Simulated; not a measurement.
## LaBi under changes of volume

One of the cells (35.368 Å³/atom); the others are scaled copies at fixed shape and fractional positions:

```
Bi La
1.0
     0.00000    3.28250    3.28250
     3.28250    0.00000    3.28250
     3.28250    3.28250    0.00000
Bi La
1 1
Cartesian
  3.2825 3.2825 3.2825
  0.0000 0.0000 0.0000
```

| Property | Result |
| --- | --- |
| Program | unnamed code |
| Functional | RPBE |
| Dispersion | D3(BJ) |
| Potentials or basis | built-in PAW |
| Cutoff | 420 eV (not typed: the program's choice for these potentials) |
| k mesh | 7 × 7 × 7 |
| Occupations | fermi-dirac, width 0.05 eV |
| Spin | no spin polarisation |

```csv
volume (Å³/atom),energy over the lowest point (meV/atom),pressure (GPa)
33.246,0.00,-12.3
33.954,56.14,-13.1
34.661,115.46,-13.8
35.368,177.53,-14.3
36.076,241.92,-14.8
36.783,?,?
37.490,376.26,-15.6
```

Q: What does the run at 36.783 Å³/atom give?

A: Energy over the lowest point 308.28 meV/atom; pressure -15.2 GPa.

Worked out: A Birch-Murnaghan fit of order 3 (a polynomial in V^(-2/3)) to the other rows has no minimum within the range. It gives 308.28 meV/atom at 36.783 Å³/atom, against the run's 308.28, and -dE/dV = -15.2 GPa, against -15.2.

Energies are extrapolated to zero smearing.

Caveats: pairwise dispersion overbinds metals, which lowers pressure and volume; the PAW data sets come from PBE, with cores solved anew for the run's functional, which leaves a small shift of forces and pressure.

Run times: 7 timed runs behind this (RPBE+D3(BJ) single point; inputs of 2 atoms) took 0.87 to 1.2 s of wall time each (median 1 s), on 2 threads of AMD EPYC 7B13 (Zen 3). Launch command: `dft run input.yaml --threads 2 --pin off --max-ram 5120MiB --backend cpu --events-out ev --progress --plain --runs-dir out`. The hosts were shared, so the times are rough. The program was a development build.
